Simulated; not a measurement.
Input and command of a plane-wave DFT calculation:

```yaml
crystal:
  lattice:
    - [0.0, 2.2007801911, 2.2007801911]
    - [2.2007801911, 0.0, 2.2007801911]
    - [2.2007801911, 2.2007801911, 0.0]
  atoms:
    - { symbol: Li, position: [0.0, 0.0, 0.0] }
    - { symbol: O, position: [0.75, 0.75, 0.75], spin: 0.94 }
basis:
  ecutwfc: 420
kpoints:
  mp_grid: { grid: [16, 16, 16] }
hamiltonian:
  xc: pbesol
scf:
  occupations: { method: gaussian, width: 0.1 }
output:
  forces: true
  stress: true
  eigenvalues: true
  populations: true
  write_density: true
  write_potential: true
  elf: true
  volumetric_format: npy
magnetization:
  spin_polarized: true
relax:
  adjacent_minimum: "off"
  f_tol: 0.01
  max_steps: 60
  cell: { stress_tol: 0.1 }
```

```bash
dft run input.yaml --threads 1 --pin off --max-ram 2560MiB --backend cpu --events-out ev --progress --plain --runs-dir out
```

Processor: Intel(R) Xeon(R) Platinum 8488C (Sapphire Rapids), 1 thread, on a host shared with other jobs.

Question: Estimate time, memory and problem size.

Answer: About 10 s on 1 thread of Intel(R) Xeon(R) Platinum 8488C (Sapphire Rapids) (shared host), peak memory 0.41 GiB. It solves 9 bands at 145 k points (the mesh reduced by symmetry) with about 411 plane waves (on the last cell), in 14 SCF iterations over 2 ionic steps.
